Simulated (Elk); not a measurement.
# Compton profiles of YZn (Pm-3m)

```
Y Zn
1.0
     3.56000    0.00000    0.00000
     0.00000    3.56000    0.00000
     0.00000    0.00000    3.56000
Y Zn
1 1
Direct
  0.00000 0.00000 0.00000
  0.50000 0.50000 0.50000
```

Conventional cell: a = 3.560 Å, b = 3.560 Å, c = 3.560 Å, α = 90.00°, β = 90.00°, γ = 90.00°. Y (atom 1) is surrounded by 8 Zn at 3.08 Å. Zn (atom 2) has 8 Y at 3.08 Å as nearest neighbours.

Unless marked otherwise, the numbers come from PBEsol, all-electron APW+lo in Elk 11.2.3 with local patches, scalar-relativistic. k mesh 8×8×8, Fermi-Dirac smearing of 0.027 eV, RKmax 7.5. Cell and positions are as listed in the database, not relaxed.

The momentum density of the 29 electrons in bands (cores left out) is summed up to 8 bohr⁻¹ and integrated over planes: J(p) = ∬ ρ(p) d²p⊥, in electrons a cell per bohr⁻¹, impulse approximation, no correlation correction.

(1) What are the directional profiles (Cartesian directions)?

(2) How many electrons have |p| along the first direction under 4 bohr⁻¹?

Answers

(1) 

```json
{"p (bohr⁻¹)": "0.00", "J[100]": "9.800", "J[110]": "9.951", "J[111]": "9.907"}
{"p (bohr⁻¹)": "0.25", "J[100]": "9.444", "J[110]": "9.352", "J[111]": "9.339"}
{"p (bohr⁻¹)": "0.50", "J[100]": "8.080", "J[110]": "8.000", "J[111]": "8.253"}
{"p (bohr⁻¹)": "0.75", "J[100]": "6.166", "J[110]": "6.137", "J[111]": "6.015"}
{"p (bohr⁻¹)": "1.00", "J[100]": "4.720", "J[110]": "4.740", "J[111]": "4.785"}
{"p (bohr⁻¹)": "1.25", "J[100]": "3.858", "J[110]": "3.827", "J[111]": "3.861"}
{"p (bohr⁻¹)": "1.50", "J[100]": "3.095", "J[110]": "3.120", "J[111]": "3.109"}
{"p (bohr⁻¹)": "1.75", "J[100]": "2.517", "J[110]": "2.513", "J[111]": "2.484"}
{"p (bohr⁻¹)": "2.00", "J[100]": "2.095", "J[110]": "2.106", "J[111]": "2.092"}
{"p (bohr⁻¹)": "2.25", "J[100]": "1.754", "J[110]": "1.751", "J[111]": "1.767"}
{"p (bohr⁻¹)": "2.50", "J[100]": "1.468", "J[110]": "1.465", "J[111]": "1.477"}
{"p (bohr⁻¹)": "2.75", "J[100]": "1.226", "J[110]": "1.233", "J[111]": "1.229"}
{"p (bohr⁻¹)": "3.00", "J[100]": "1.038", "J[110]": "1.038", "J[111]": "1.040"}
{"p (bohr⁻¹)": "3.25", "J[100]": "0.875", "J[110]": "0.874", "J[111]": "0.873"}
{"p (bohr⁻¹)": "3.50", "J[100]": "0.730", "J[110]": "0.730", "J[111]": "0.726"}
{"p (bohr⁻¹)": "3.75", "J[100]": "0.603", "J[110]": "0.606", "J[111]": "0.606"}
{"p (bohr⁻¹)": "4.00", "J[100]": "0.500", "J[110]": "0.500", "J[111]": "0.504"}
```

(2) Twice the area under J[100] is 26.41 (the cutoff trims the planes, and the coarse grid in p adds an error of a per cent or so) of 29; the rest lies at higher momentum, in the tails that orthogonality to the cores and any tightly bound shells give, or beyond the cutoff.

Caveats: this read-out of Elk was held against a second program or published values on a few crystals only; momentum cutoff trims the tails of tight shells; anisotropy of a metal carries mesh noise.

Timing: the Elk run behind this (2 atoms in its input, one SCF iteration) took 79 s of wall time on one thread of Arm Neoverse V1. Launch command: `OMP_NUM_THREADS=1 elk`. The host was shared with other jobs, which can slow a run.
